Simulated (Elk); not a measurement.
MgTe under changes of volume

One of the cells (26.787 Å³/atom); the others are scaled copies at fixed shape and fractional positions:

```
Te Mg
1.0
     0.00000    2.99208    2.99208
     2.99208    0.00000    2.99208
     2.99208    2.99208    0.00000
Te Mg
1 1
Direct
  0.50000 0.50000 0.50000
  0.00000 0.00000 0.00000
```

The cell comes from a database or a generator and needn't be the stable form of this composition.

| Property | Result |
| --- | --- |
| Program | Elk 11.2.3 (patched build) |
| Functional | PBE |
| Potentials or basis | APW+lo converged |
| rgkmax | 10 |
| k mesh | 8 × 8 × 8 |
| Occupations | fermi-dirac, width 0.05 eV |
| Spin | no spin polarisation |

```tsv
volume (Å³/atom)	energy over the lowest point (meV/atom)	gap on the mesh (eV)
24.686	24.30	0.48
25.211	12.65	0.47
25.736	?	?
26.787	0.00	0.44
27.312	2.05	0.43
27.837	6.73	0.42
```

What does the run at 25.736 Å³/atom give?

Energy over the lowest point 4.95 meV/atom; gap on the mesh 0.46 eV.

Worked out: A Birch-Murnaghan fit of order 3 (a polynomial in V^(-2/3)) to the other rows has its minimum at 26.67 Å³/atom with B0 = V·E''(V) = 46 GPa and B' = 4.2. It gives 4.97 meV/atom at 25.736 Å³/atom, against the run's 4.95. 

Energies are extrapolated to zero smearing.

Caveats: spin-orbit coupling is left out, which moves the levels of the heavy elements; some core charge leaks from the spheres.

A mesh can miss the band edges.

Cost: 6 timed runs behind this (PBE equation of state; inputs of 2 atoms) took 21 to 25 s of wall time each (median 22 s), on 4 threads of Arm Neoverse V2. Launch command: `OMP_NUM_THREADS=4 elk`. The hosts were shared, so the times are rough.
